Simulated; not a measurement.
ScS: strain energy, fitted

ScS, Fm-3m, a = 5.218 Å. The structure is a COD entry; whether it is the stable form wasn't checked. The program: PBE, PAW, 420 eV, Γ-centred 12×12×8 mesh on 4 atoms, Gaussian smearing 0.10 eV; no spin polarisation. Series: uniaxial strain along c, with a, b and atoms relaxed; x is the strain in per cent. The axes a, b, c are those of the computed cell (3.690, 3.690, 5.218 Å), along [1 1 0], [-1 1 0], [0 0 1] of the cell named above. y is the free energy over the unstrained cell, V0 = 17.758 Å³/atom.

| x (%) | y (meV/atom) |
| --- | --- |
| -4.5 | ? |
| -3.0 | 12.57 |
| -1.5 | 2.97 |
| 0.0 | 0.00 |
| 1.5 | 2.63 |
| 3.0 | 9.99 |
| 4.5 | 21.26 |

Problem. Fit y = c2 x² + c3 x³ to the other rows, turn c2 into a modulus, and predict the missing energy.

Solution. Least squares on the rows shown. y = 1.2561 x² − 0.046120 x³. In eV per unit strain² c2 is 12.56; this is Young's modulus along the axis (E = ½ Y V0 ε²): 2 × 12.56 × 160.2 / (17.758) = 227 GPa. At x = -4.5 the fit asked for gives 29.64 meV/atom. The run gave 30.15 meV/atom, so the fit is 0.51 meV/atom too low, 1.7 % of the span of the series, against an rms of 0.04 meV/atom on the fitted rows. The row lies outside the fitted range. With a term in x⁴ added, a fit to the same known rows predicts 29.98 meV/atom, so most of the miss is curvature that the known rows already hold.

Wall-clock times with 4 atoms in the input, where recorded: PBE single point, 6.7 s; PBE cell relaxation (6 runs), 30 to 31 s each. They ran on one thread (processor not recorded). This isn't a like-for-like benchmark. The program was a development build.
